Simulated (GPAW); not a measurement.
Hf:

```
Hf
1.0
     4.96233    0.00000    0.00000
    -2.48116    4.29750    0.00000
     0.00000    0.00000    3.08623
Hf
3
Cartesian
  0.0000 0.0000 0.0000
  0.0000 2.8650 1.5431
  2.4812 1.4325 1.5431
```

This isn't the form of Hf at room conditions, which is hcp.

```yaml
Program: GPAW 26.7.0
Task: relaxation of cell and atoms
Functional: PBEsol
Dispersion: D3(BJ)+ATM
Potentials_or_basis: PAW data sets generated in the run's folder for this functional
Cutoff: 600 eV
Basis: pw
k_mesh: 5 × 5 × 6
Occupations: fermi-dirac, width 0.05 eV
Spin: no spin polarisation
```

At the start: pressure -5.7 GPa; volume 21.94 Å³/atom.

Q: Where does the relaxation end?

A: Over 5 steps the energy falls by 20.8 meV/atom and the volume is 20.83 Å³/atom (-5.0 %); space group P6/mmm (No. 191, to 0.05 Å).

The path:
| step | energy change (eV) | largest force (eV/Å) | pressure (GPa) | volume (Å³) |
| --- | --- | --- | --- | --- |
| 1 | 0.0000 | 0.0000 | -5.74 | 65.82 |
| 2 | -0.0238 | 0.0000 | -4.58 | 65.08 |
| 3 | -0.0624 | 0.0000 | 0.21 | 62.39 |
| 4 | -0.0625 | 0.0000 | -0.01 | 62.50 |
| 5 | -0.0625 | 0.0000 | -0.01 | 62.50 |

Final structure:
```
Hf
1.0
     4.87624    0.00000    0.00000
    -2.43812    4.22295    0.00000
     0.00000    0.00000    3.03534
Hf
3
Cartesian
  0.0000 0.0000 0.0000
  0.0000 2.8153 1.5177
  2.4381 1.4076 1.5177
```

Caveat: the real-space grid changes only in steps as the cell moves; pairwise dispersion overbinds metals, which lowers pressure and volume.

The GPAW run behind this (3 atoms in its input) took 2.3 min of wall time on one thread of Arm Neoverse V1. The host was shared with other jobs, which can slow a run.
